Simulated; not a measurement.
## Two runs on GdIn

The cell comes from COD entry 2310167, which wasn't checked; take it as a given geometry. The listed cell was then made from it by scaling, straining or moving an atom.

First run: DFT, PBEsol, PAW with the program's default frozen-core files, scalar-relativistic.

Command: `dft run input.yaml --threads 1 --pin off --max-ram 3072MiB --backend cpu --events-out ev --progress --plain --runs-dir out` The run took about 120 s on 1 thread of a shared machine.

```yaml
crystal:
  lattice:
    - [3.83, 0.0, 0.0]
    - [0.0, 3.83, 0.0]
    - [0.0, 0.0, 3.83]
  atoms:
    - { symbol: Gd, position: [-0.06109998, -0.02816509, -0.00043998], spin: 7.0 }
    - { symbol: In, position: [0.54068227, 0.48577653, 0.48914413] }
magnetization:
  spin_polarized: true
kpoints:
  mp_grid: { grid: [6, 6, 6] }
scf:
  occupations: { method: fermi_dirac, width: 0.05 }
hamiltonian:
  xc: pbesol
  pseudopotentials: { kind: paw }
output:
  forces: true
  stress: true
  efg: { contact_densities: true }
  write_density: true
  write_potential: true
  elf: true
  volumetric_format: npy
relax:
  f_tol: 0.01
  max_steps: 80
  cell: {}
```

Result: converged; relaxed volume 26.141 Å³/atom; moment 7.23 μB; 87 SCF iterations in all.

Where the f shell is localised, expect the real compound to differ from this run without U.

No spin–orbit coupling, which matters for the heavy atoms here.

The input is then changed:

```diff
@@ -10,5 +10,5 @@
   spin_polarized: true
 kpoints:
-  mp_grid: { grid: [6, 6, 6] }
+  mp_grid: { grid: [9, 9, 9] }
 scf:
   occupations: { method: fermi_dirac, width: 0.05 }
@@ -20,8 +20,4 @@
   stress: true
   efg: { contact_densities: true }
-  write_density: true
-  write_potential: true
-  elf: true
-  volumetric_format: npy
 relax:
   f_tol: 0.01
```

Q: Predict the outcome of the changed run.

A: It converged; energy at zero smearing -5.2 meV/atom from the first run; relaxed volume 26.247 Å³/atom; moment 7.20 μB; 41 SCF iterations in all.
